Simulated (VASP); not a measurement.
# CoSn2 (I4/mcm) in VASP: further runs

Runs on CoSn2. Level: PBE. Tasks: single point.

Program: VASP 6.6.1. These are calculated values, not measurements. Logs are shortened: lines on timing, memory, paths and dates and some standing lists are left out, and cuts for length are marked.

## 1. The crystal as given

Symmetry: I4/mcm, No. 140, tetragonal system. The conventional cell has a = 6.381 Å, b = 6.381 Å, c = 5.482 Å, α = 90.00°, β = 90.00°, γ = 90.00°. Co (site symmetry 422) has 2 Co at 2.74 Å and 8 Sn at 2.75 Å as nearest neighbours. Around Sn (site symmetry m2m) lie 4 Co at 2.75 Å and 3 Sn at 3.00 to 3.13 Å.

## 2. Single point, PBE

The input, INCAR:

```
PREC = Accurate ; ENCUT = 520
EDIFF = 1E-6 ; ISMEAR = 0
SIGMA = 0.1 ; LREAL = F
LASPH = T ; NELM = 100
ALGO = Fast ; ISIF = 2
LWAVE = F ; LCHARG = F
GGA = PE ; NBANDS = 46
```

The input, KPOINTS:

```
Automatic mesh
0
Gamma
  8 8 8
```

The input, POSCAR:

```
CoSn2
1.0
   -3.1902694322      3.1902694322      2.7410806437
    3.1902694322     -3.1902694322      2.7410806437
    3.1902694322      3.1902694322     -2.7410806437
Co Sn
2 4
Direct
    0.2500000000      0.2500000000      0.0000000000
    0.7500000000      0.7500000000      0.0000000000
    0.6661601448      0.1661601448      0.8323202897
    0.1661601448      0.3338398552      0.5000000000
    0.3338398552      0.8338398552      0.1676797103
    0.8338398552      0.6661601448      0.5000000000
```

Potentials or basis: VASP PAW PBE potentials, release 64 (Co, Sn_d).

The run is started by

```sh
cat potpaw_PBE.64/Co/POTCAR potpaw_PBE.64/Sn_d/POTCAR > POTCAR
mpirun -np 1 vasp_std > vasp.out
```

OUTCAR:

```text
PREC = Accurate
   ENCUT = 520
   EDIFF = 1E-6
   ISMEAR = 0
   LREAL = F
   LASPH = T
   NELM = 100
   ISIF = 2
   GGA = PE

 ion  position               nearest neighbor table
   1  0.250  0.250  0.000-   2 2.74   2 2.74   5 2.75   3 2.75   6 2.75   4 2.75   6 2.75   4 2.75
                             3 2.75   5 2.75
   2  0.750  0.750  0.000-   1 2.74   1 2.74   5 2.75   3 2.75   6 2.75   6 2.75   4 2.75   4 2.75
                             5 2.75   3 2.75
   3  0.666  0.166  0.832-   1 2.75   2 2.75   1 2.75   2 2.75   5 3.00   5 3.13   5 3.13   4 3.36
                             6 3.36   6 3.36   4 3.36   4 3.47   6 3.47   6 3.47   4 3.47
   4  0.166  0.334  0.500-   2 2.75   1 2.75   1 2.75   2 2.75   6 3.00   6 3.13   6 3.13   5 3.36
                             3 3.36   5 3.36   3 3.36   3 3.47   5 3.47   5 3.47   3 3.47
   5  0.334  0.834  0.168-   1 2.75   2 2.75   1 2.75   2 2.75   3 3.00   3 3.13   3 3.13   6 3.36
                             4 3.36   6 3.36   4 3.36   6 3.47   4 3.47   4 3.47   6 3.47
   6  0.834  0.666  0.500-   1 2.75   2 2.75   2 2.75   1 2.75   4 3.00   4 3.13   4 3.13   5 3.36
                             3 3.36   5 3.36   3 3.36   3 3.47   5 3.47   3 3.47   5 3.47

  LATTYP: Found a body centered tetragonal cell.
 ALAT       =     6.3805388644
 C/A-ratio  =     0.8592003597

  Lattice vectors:

 A1 = (  -3.1902694322,   3.1902694322,   2.7410806437)
 A2 = (   3.1902694322,  -3.1902694322,   2.7410806437)
 A3 = (   3.1902694322,   3.1902694322,  -2.7410806437)

Analysis of symmetry for initial positions (statically):
=====================================================================
 Subroutine PRICEL returns:
 Original cell was already a primitive cell.

 Routine SETGRP: Setting up the symmetry group for a
 body centered tetragonal supercell.

 Subroutine GETGRP returns: Found 16 space group operations
 (whereof  8 operations were pure point group operations)
 out of a pool of 16 trial point group operations.

The static configuration has the point symmetry C_4h.
 The point group associated with its full space group is D_4h.

Analysis of symmetry for dynamics (positions and initial velocities):
=====================================================================
 Subroutine PRICEL returns:
 Original cell was already a primitive cell.

 Routine SETGRP: Setting up the symmetry group for a
 body centered tetragonal supercell.

 Subroutine GETGRP returns: Found 16 space group operations
 (whereof  8 operations were pure point group operations)
 out of a pool of 16 trial point group operations.

The dynamic configuration has the point symmetry C_4h.
 The point group associated with its full space group is D_4h.

 Subroutine INISYM returns: Found 16 space group operations
 (whereof  8 operations are pure point group operations),
 and found     1 'primitive' translations

----------------------------------------------------------------------------------------

                                     Primitive cell

  volume of cell :     111.5929

  direct lattice vectors                    reciprocal lattice vectors
    -3.190269432  3.190269432  2.741080644     0.000000000  0.156726575  0.182409810
     3.190269432 -3.190269432  2.741080644     0.156726575  0.000000000  0.182409810
     3.190269432  3.190269432 -2.741080644     0.156726575  0.156726575  0.000000000

  length of vectors
     5.279125041  5.279125041  5.279125041     0.240492324  0.240492324  0.221644847

  position of ions in fractional coordinates (direct lattice)
     0.250000000  0.250000000  0.000000000
     0.750000000  0.750000000  0.000000000
     0.666160145  0.166160145  0.832320290
     0.166160145  0.333839855  0.500000000
     0.333839855  0.833839855  0.167679710
     0.833839855  0.666160145  0.500000000

  ion indices of the primitive-cell ions
   primitive index   ion index
                 1           1
                 2           2
                 3           3
                 4           4
                 5           5
                 6           6

----------------------------------------------------------------------------------------

 KPOINTS: Automatic mesh

Automatic generation of k-mesh.
 Grid dimensions read from file:
 generate k-points for:    8    8    8

 Generating k-lattice:

  Cartesian coordinates                     Fractional coordinates (reciprocal lattice)
     0.000000000  0.019590822  0.022801226     0.125000000  0.000000000 -0.000000000
     0.019590822  0.000000000  0.022801226     0.000000000  0.125000000 -0.000000000
     0.019590822  0.019590822  0.000000000     0.000000000  0.000000000  0.125000000

  Length of vectors
     0.030061541  0.030061541  0.027705606

  Shift w.r.t. Gamma in fractional coordinates (k-lattice)
     0.000000000  0.000000000  0.000000000

 Subroutine IBZKPT returns following result:
 ===========================================

 Found     59 irreducible k-points:

 Following reciprocal coordinates:
            Coordinates               Weight
  0.000000  0.000000  0.000000      1.000000
  0.125000  0.000000 -0.000000      8.000000
  0.250000  0.000000 -0.000000      8.000000
  0.375000  0.000000 -0.000000      8.000000
  0.500000  0.000000 -0.000000      4.000000
  0.125000  0.125000 -0.000000      8.000000
[... 16 lines left out ...]
  0.250000  0.125000  0.125000     16.000000
  0.375000  0.125000  0.125000      8.000000
 [... further k-points ...]
   k-points           NKPTS =     59   k-points in BZ     NKDIM =     59   number of bands    NBANDS=     46
   number of dos      NEDOS =    301   number of ions     NIONS =      6
   total plane-waves  NPLWV =  64000
   dimension x,y,z NGX =    40 NGY =   40 NGZ =   40
   dimension x,y,z NGXF=    80 NGYF=   80 NGZF=   80
   ions per type =               2   4
   NGX,Y,Z   is equivalent  to a cutoff of  12.60, 12.60, 12.60 a.u.
   NGXF,Y,Z  is equivalent  to a cutoff of  25.19, 25.19, 25.19 a.u.
 SYSTEM =  unknown system
   PREC   = accura    normal or accurate (medium, high low for compatibility)
   ISTART =      0    job   : 0-new  1-cont  2-samecut
   ICHARG =      2    charge: 1-file 2-atom 10-const
   ISPIN  =      1    spin polarized calculation?
   LNONCOLLINEAR =      F non collinear calculations
   LSORBIT =      F    spin-orbit coupling
   LASPH  =      T    aspherical Exc in radial PAW
   ENCUT  =  520.0 eV  38.22 Ry    6.18 a.u.   9.82  9.82  9.82*2*pi/ulx,y,z
   NELM   =    100;   NELMIN=  2; NELMDL= -5     # of ELM steps
   EDIFF  = 0.1E-05   stopping-criterion for ELM
   LREAL  =      F    real-space projection
   EDIFFG = 0.1E-04   stopping-criterion for IOM
   NSW    =      0    number of steps for IOM
   IBRION =     -1    ionic relax: 0-MD 1-quasi-New 2-CG
   NFREE  =      0    steps in history (QN), initial steepest desc. (CG)
   ISIF   =      2    stress and relaxation
   ISYM   =      2    0-nonsym 1-usesym 2-fastsym
   POTIM  = 0.5000    time-step for ionic-motion
   TEBEG  =    0.0;   TEEND  =   0.0 temperature during run
   PSTRESS=    0.0 pullay stress
   NELECT =      74.0000    total number of electrons
   NUPDOWN=      -1.0000    fix difference up-down
   EMIN   =  10.00;   EMAX   =-10.00  energy-range for DOS
   EFERMI =   0.00;   METHOD = LEGACY
   ISMEAR =     0;   SIGMA  =   0.10  broadening in eV -4-tet -1-fermi 0-gaus
   EFERMI_NEDOS =   21; number of points for ismear=-14 and -15
   IALGO  =     68    algorithm
   IMIX   =      4    mixing-type and parameters
     AMIX     =   0.40;   BMIX     =  1.00
     AMIX_MAG =   1.60;   BMIX_MAG =  1.00
  volume/ion in A,a.u.               =      18.60       125.51
  Fermi-wavevector in a.u.,A,eV,Ry     =   1.427600  2.697773 27.729244  2.038042
  Thomas-Fermi vector in A             =   2.547752
   LORBIT       =      0    0 simple, 1 ext, 2 COOP (PROOUT), +10 PAW based schemes
   GGA     = PE    functional components
   LHFCALC =     F    Hartree Fock is set to
   AEXX    =    0.0000 exact exchange contribution
   IVDW    =     0    specifies the selected vdW correction
   LEPSILON=     F    determine dielectric tensor
   LRPA    =     F    only Hartree local field effects (RPA)
 non-spin polarized calculation
 RMM-DIIS sequential band-by-band and
 Gauss-broadening in eV      SIGMA  =   0.10
  energy-cutoff  :      520.00
  volume of cell :      111.59
 maximum number of plane-waves:      3026
   NGX = 19   NGY = 19   NGZ = 19

 number of electron      74.0000009 magnetization

 Free energy of the ion-electron system (eV)
  ---------------------------------------------------
  ext. energy  EPLUGINS =         0.00000000
  ---------------------------------------------------
  free energy    TOTEN  =       -29.77328942 eV

  energy without entropy =      -29.75625439  energy(sigma->0) =      -29.76477191

 E-fermi :  10.3527     XC(G=0): -11.7090

 val. band max:       10.3448784502   @ k =  -0.2500  -0.2500   0.1250
 cond. band min:      10.3570823707   @ k =   0.2500   0.1250   0.1250
 fundamental gap:      0.0122039205
 Fermi energy:        10.3527140623

 k-point     1 :       0.0000    0.0000    0.0000
  band No.  band energies     occupation
      1     -11.2282      2.00000
      2     -11.1878      2.00000
      3     -11.1826      2.00000
      4     -11.1755      2.00000
      5     -11.1695      2.00000
      6     -11.1695      2.00000
[... 38 lines left out ...]
     45      15.1803      0.00000
     46      15.5781      0.00000

 k-point     2 :       0.1250    0.0000   -0.0000
  band No.  band energies     occupation
      1     -11.2332      2.00000
      2     -11.2131      2.00000
      3     -11.1977      2.00000
      4     -11.1834      2.00000
      5     -11.1780      2.00000
      6     -11.1534      2.00000
[... 38 lines left out ...]
     45      15.3099      0.00000
     46      15.8120      0.00000

 k-point     3 :       0.2500    0.0000   -0.0000
  band No.  band energies     occupation
      1     -11.2471      2.00000
      2     -11.2440      2.00000
      3     -11.2220      2.00000
      4     -11.1884      2.00000
      5     -11.1522      2.00000
      6     -11.1483      2.00000
[... 38 lines left out ...]
     45      15.3296      0.00000
     46      15.7270      0.00000

 k-point     4 :       0.3750    0.0000   -0.0000
  band No.  band energies     occupation
      1     -11.2589      2.00000
      2     -11.2588      2.00000
      3     -11.2339      2.00000
      4     -11.2026      2.00000
      5     -11.1466      2.00000
      6     -11.1408      2.00000
[... 920 lines left out ...]
     45      15.3107      0.00000
     46      15.6338      0.00000

 k-point    23 :       0.2500    0.1250    0.1250
  band No.  band energies     occupation
      1     -11.2663      2.00000
      2     -11.2576      2.00000
      3     -11.2161      2.00000
      4     -11.1978      2.00000
      5     -11.1599      2.00000
      6     -11.1483      2.00000
[... 38 lines left out ...]
     45      14.6770      0.00000
     46      15.3833      0.00000

 k-point    24 :       0.3750    0.1250    0.1250
  band No.  band energies     occupation
      1     -11.2640      2.00000
      2     -11.2640      2.00000
      3     -11.2128      2.00000
      4     -11.2128      2.00000
      5     -11.1549      2.00000
      6     -11.1549      2.00000
[... 38 lines left out ...]
     45      14.5002      0.00000
     46      14.5002      0.00000

 [... further k-points ...]

------------------------ aborting loop because EDIFF is reached ----------------------------------------

  FORCE on cell =-STRESS in cart. coord.  units (eV):
  Direction    XX          YY          ZZ          XY          YZ          ZX
  --------------------------------------------------------------------------------------
  -------------------------------------------------------------------------------------
  Total       -0.1293613     -0.1293613     -0.1130471      0.0000000     -0.0000000      0.0000000
  in kB       -1.8572842     -1.8572842     -1.6230560      0.0000000     -0.0000000      0.0000000
  external PRESSURE =      -1.7792081 kB  Pullay stress =       0.0000000 kB

 VOLUME and BASIS-vectors are now :
 -----------------------------------------------------------------------------
  energy-cutoff  :      520.00
  volume of cell :      111.59
      direct lattice vectors                 reciprocal lattice vectors
    -3.190269432  3.190269432  2.741080644     0.000000000  0.156726575  0.182409810
     3.190269432 -3.190269432  2.741080644     0.156726575  0.000000000  0.182409810
     3.190269432  3.190269432 -2.741080644     0.156726575  0.156726575  0.000000000

 POSITION                                       TOTAL-FORCE (eV/Angst)
 -----------------------------------------------------------------------------------
      0.00000      0.00000      1.37054         0.000000     -0.000000      0.000000
      0.00000      0.00000      4.11162         0.000000     -0.000000      0.000000
      1.06019      4.25046     -0.00000         0.007348      0.007348      0.000000
      2.13008      1.06019      0.00000        -0.007348      0.007348      0.000000
      2.13008     -1.06019      2.74108        -0.007348     -0.007348     -0.000000
      1.06019      2.13008      2.74108         0.007348     -0.007348      0.000000
 -----------------------------------------------------------------------------------
    total drift:                               -0.000000      0.000000     -0.000000

  FREE ENERGIE OF THE ION-ELECTRON SYSTEM (eV)
  ---------------------------------------------------
  free  energy   TOTEN  =       -29.7732894231 eV

  energy  without entropy=      -29.7562543881  energy(sigma->0) =      -29.76477191
```

It took 5.8 min on 1 thread of Intel Xeon Platinum 8259CL at 2.50GHz (Skylake/Cascade Lake), shared host; peak memory 0.4 GiB.

Results:

```yaml
Free_energy: -29.7733 eV
Pressure: -0.2 GPa
Largest_force: 0.010 eV/Å
Band_gap_on_the_k_mesh: none (metal or under the smearing width)
```

Forces in eV/Å, atoms in the order of the input:
```
Co   0.000  0.000  0.000
Co   0.000  0.000  0.000
Sn   0.007  0.007  0.000
Sn  -0.007  0.007  0.000
Sn  -0.007 -0.007  0.000
Sn   0.007 -0.007  0.000
```

## 3. Single point, PBE

The input, INCAR:

```
ALGO     = Fast           # electronic algorithm
EDIFF    = 1E-7           # SCF threshold, eV
ENCUT    = 520            # plane-wave cutoff, eV
GGA      = PE             # functional
ISIF     = 2              # what is computed and relaxed
ISMEAR   = 0              # smearing method
LASPH    = True           # aspherical terms in the spheres
LCHARG   = False          # write CHGCAR
LREAL    = False          # projectors in reciprocal space
LWAVE    = False          # write WAVECAR
NBANDS   = 46             # bands
NELM     = 100            # most SCF steps
PREC     = Accurate       # precision mode
SIGMA    = 0.1            # smearing width, eV
```

The input, KPOINTS:

```
k-points
0
Gamma
  8 8 8
```

POSCAR is that of step 2.

Potentials or basis: VASP PAW PBE potentials, release 64 (Co, Sn_d).

The run is started by

```sh
cat potpaw_PBE.64/Co/POTCAR potpaw_PBE.64/Sn_d/POTCAR > POTCAR
mpirun -np 1 vasp_std > vasp.out
```

It took 6.5 min on 1 thread of Intel Xeon Platinum 8259CL at 2.50GHz (Skylake/Cascade Lake), shared host; peak memory 0.4 GiB.

It converged, with:

- Free energy: -29.7733 eV
- Pressure: -0.1 GPa
- Largest force: 0.011 eV/Å
- Band gap on the k mesh: none (metal or under the smearing width)

Forces in eV/Å, atoms in the order of the input:
```
Co   0.000  0.000  0.000
Co   0.000  0.000  0.000
Sn   0.008  0.008  0.000
Sn  -0.008  0.008  0.000
Sn  -0.008 -0.008  0.000
Sn   0.008 -0.008  0.000
```

Levels at points of the mesh, in eV from the Fermi level:
```
           k point  band 35  band 36  band 37  band 38  band 39  band 40
(0.00, 0.00, 0.00)    -1.05    -1.00    -0.55    -0.55     0.39     0.41
(0.50, 0.00, 0.00)    -0.67    -0.67     0.21     0.21     1.82     1.82
(0.50, 0.50, 0.00)    -1.03    -0.66    -0.55     0.70     0.77     1.25
(0.50, 0.50, 0.50)    -0.65     0.13     0.27     1.58     2.57     2.68
```

Spin polarisation is off, so any magnetic state and its effect on volume and gap are missing.
